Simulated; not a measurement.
**Field gradients along an isostructural series (P-3m1)**

Method: Kohn–Sham DFT, PBE, plane waves and PAW, scalar-relativistic, 420 eV cutoff. The cells come from the COD, with the atoms relaxed (PBE, cell held). Calculated pressures reach 3 GPa in size in them. Spin–orbit coupling is left out. All compounds take space group P-3m1 with the same Wyckoff sites and nearly the same cell shape, and differ in the element M (Ge, Mg, Cd). Sites are named by their Wyckoff letter. V_zz in 10²¹ V/m².

```
 M  compound        source  cell edges (Å)  first shell of I on d  I on d: V_zz (η)  M on a: V_zz (η)
Ge      GeI2  COD, relaxed    4.130, 6.790         3 Ge at 2.98 Å                 ?                 ?
Mg      MgI2  COD, relaxed    4.154, 6.862         3 Mg at 2.92 Å      -4.67 (0.00)        <0.005 (–)
Cd      CdI2  COD, relaxed    4.244, 6.859         3 Cd at 3.00 Å      -4.25 (0.00)     -0.097 (0.00)
```

(1) Estimate the values withheld for GeI2.

Results:

(1) I on d: 4.65 (0.00); Ge on a: 0.31 (0.00).

Cost: 3 timed runs behind this (inputs of 3 atoms) took 9.2 to 20 s of wall time each, on one thread of Arm Neoverse V2 or Intel Xeon Platinum 8375C (Ice Lake), where recorded. Some hosts were shared, and the program was a development build.
